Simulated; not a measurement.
Space group P-3m1 (No. 164). a = 3.122 Å, b = 3.122 Å, c = 4.961 Å, α = 90.00°, β = 90.00°, γ = 120.00°
| atom | site | symmetry | x | y | z |
| --- | --- | --- | --- | --- | --- |
| Ta | 2d | 3m. | 0.3333 | 0.6667 | 0.2527 |
| C | 1a | -3m. | 0.0000 | 0.0000 | 0.0000 |

Equation of state of this Ta$_{2}$C structure (not necessarily the ground state), with shape and atoms relaxed at each volume where symmetry leaves them free. It has no gap at any of these volumes. Computed with DFT PBE, scalar-relativistic, plane waves, PAW.

Settings: cutoff 420 eV, Γ-centred mesh 18×18×8 on the computed 3-atom cell, Gaussian smearing of 0.10 eV; no spin polarisation.

```json
{"V (Å³/atom)": "12.286", "E − E(largest V) (meV/atom)": "107.21", "P (GPa)": "43.01"}
{"V (Å³/atom)": "12.705", "E − E(largest V) (meV/atom)": "12.76", "P (GPa)": "29.59"}
{"V (Å³/atom)": "13.123", "E − E(largest V) (meV/atom)": "-49.16", "P (GPa)": "18.12"}
{"V (Å³/atom)": "13.542", "E − E(largest V) (meV/atom)": "-83.34", "P (GPa)": "8.33"}
{"V (Å³/atom)": "13.961", "E − E(largest V) (meV/atom)": "-93.93", "P (GPa)": "0.00"}
{"V (Å³/atom)": "14.380", "E − E(largest V) (meV/atom)": "-84.40", "P (GPa)": "-7.10"}
{"V (Å³/atom)": "14.799", "E − E(largest V) (meV/atom)": "-57.75", "P (GPa)": "-13.15"}
{"V (Å³/atom)": "15.357", "E − E(largest V) (meV/atom)": "0.00", "P (GPa)": "-19.77"}
```

Q: Fit a third-order Birch–Murnaghan equation to E(V).

A: V0 = 13.96 Å³/atom, B0 = 255 GPa, B0' = 4.3.

Spin-orbit coupling is left out, which matters for the bands of heavy elements.

Wall time of the runs with 3 atoms in the input, where recorded: PBE cell relaxation, 67 s on one thread of Intel Xeon Platinum 8488C (Sapphire Rapids); PBE fixed-volume relaxation (7 runs), 67 to 81 s each on one thread of Arm Neoverse V1. Launch command of the longest: `dft run input.yaml --threads 1 --pin off --max-ram 2560MiB --backend cpu --events-out ev --progress --plain --runs-dir out`. This isn't a like-for-like benchmark. The hosts were shared with other jobs. The program was a development build.
